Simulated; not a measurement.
Runs of the program on Zn. Symmetry: Fm-3m, No. 225, cubic system. The conventional cell has a = 3.930 Å, b = 3.930 Å, c = 3.930 Å, α = 90.00°, β = 90.00°, γ = 90.00°. Zn (site symmetry m-3m) has 12 Zn at 2.78 Å as nearest neighbours. This isn't the form of Zn at room conditions, which is hcp.

| task | level | potentials or basis | spin | cell | k mesh | cutoff (eV) | smearing | magnetic field | basis error allowed | gap on the mesh (eV) | pressure (GPa) | moment (μB) |
| --- | --- | --- | --- | --- | --- | --- | --- | --- | --- | --- | --- | --- |
| electron localisation function | PBEsol | all-electron PAW datasets made for the crystal | off | cell strained at random at fixed volume | 12 × 12 × 12 | 240 | gaussian 0.1 eV | - | - | none | -5.1 | - |
| single point | LDA | all-electron LAPW, scalar-relativistic | non-collinear, ferromagnetic start | volume scaled by 0.8 | 9 × 9 × 9 | 310 | fermi-dirac 0.01 eV | - | 0.0005 eV/atom | none | 15.1 | 0.00 |
| magnetic field | PBE+D3(BJ) | all-electron LAPW, relativistic spinors | non-collinear, ferromagnetic start, SOC | as given | 9 × 9 × 9 | 221 | fermi-dirac 0.05 eV | 100 T | 0.002 eV/atom | none | -4.3 | 0.00 |
| band structure | LDA | all-electron LAPW, inner shells corrected to Dirac's equation | off | as given | 12 × 12 × 12 | 221 | cold 0.1 eV | - | 0.002 eV/atom | - | -8.6 | - |
| band structure | r2SCAN-PBE | all-electron LAPW, inner shells corrected to Dirac's equation | off | volume scaled by 1.25 | 12 × 12 × 12 | 184 | gaussian 0.05 eV | - | 0.002 eV/atom | - | (a) | - |

Problem. Fill in the values left out.

Solution. (a) -13.1.

Caveats: the k mesh is thin for a metal, which can move the energy by tens of meV per atom (some runs); the starting moments weren't kept (some runs); pairwise dispersion overbinds metals, which lowers pressure and volume (some runs).

A gap of «none» marks a metal or a gap under the smearing width.

The runs don't all hold the same shells in valence.

Timing: 5 timed runs behind this took 3.2 to 86 s of wall time each (median 15 s), on one thread of Intel Xeon 6975P-C (Granite Rapids). For example: r2SCAN-PBE band structure, 3.2 s; LDA band structure, 3.3 s; LDA single point, 15 s. Launch command: `dft run input.yaml --threads 1 --pin off --max-ram 2560MiB --backend cpu --events-out ev --progress --plain --runs-dir out`. The times give a sense of scale, and aren't a controlled comparison. The hosts were shared, and the program was a development build.
